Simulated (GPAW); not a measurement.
Crystal: GeSe2.

```
Se Ge
1.0
    -2.96832    2.96832    4.78565
     2.96832   -2.96832    4.78565
     2.96832    2.96832   -4.78565
Se Ge
4 2
Direct
  0.11296 0.12500 0.48796
  0.87500 0.36296 0.98796
  0.37500 0.88704 0.01204
  0.63704 0.62500 0.51204
  0.00000 0.00000 0.00000
  0.75000 0.25000 0.50000
```

The cell comes from a database or a generator and needn't be the stable form of this composition.

| Item | Value |
| --- | --- |
| Program | GPAW 26.7.0 |
| Task | single point |
| Functional | PBE |
| Potentials or basis | GPAW PAW data sets (gpaw-data 1.2.1) |
| Cutoff | 600 eV |
| Basis | pw |
| k mesh | 6 × 6 × 6 |
| Occupations | fermi-dirac, width 0.05 eV |
| Spin | no spin polarisation |

On this cell: pressure 2.2 GPa; largest force 0.320 eV/Å; band gap on the k mesh 1.67 eV, indirect (least direct gap 1.82 eV).

The same run follows on a disturbed copy (atoms moved at random, drawn with an rms of 0.05 Å):

```
Se Ge
1.0
    -2.96832    2.96832    4.78565
     2.96832   -2.96832    4.78565
     2.96832    2.96832   -4.78565
Se Ge
4 2
Direct
  0.10805 0.12243 0.49137
  0.87001 0.36223 0.97660
  0.38238 0.88526 0.01852
  0.63800 0.61721 0.51920
  0.00093 0.00591 0.00784
  0.74774 0.24252 0.49337
```

What changes?

The energy moves by +14.9 meV/atom; pressure 2.8 GPa; largest force 0.834 eV/Å; band gap on the k mesh 1.52 eV, indirect (least direct gap 1.84 eV).

Forces on the atoms (eV/Å):
```
Se  -0.339  0.577  0.374
Se   0.509  0.469 -0.404
Se  -0.350 -0.609 -0.450
Se   0.386 -0.526  0.389
Ge  -0.347  0.061  0.037
Ge   0.140  0.028  0.053
```

Stress tensor (GPa, compression positive):
```
 3.07  0.34 -0.17
 0.34  3.27 -0.08
-0.17 -0.08  2.19
```

A k mesh can miss the band edges.

Cost: of two timed runs behind this (PBE single point; inputs of 6 atoms), the shorter took 2.2 min of wall time and the longer 7.1 min, on one thread of Intel Xeon at 2.7 GHz. The hosts were shared with other jobs, which can slow a run.
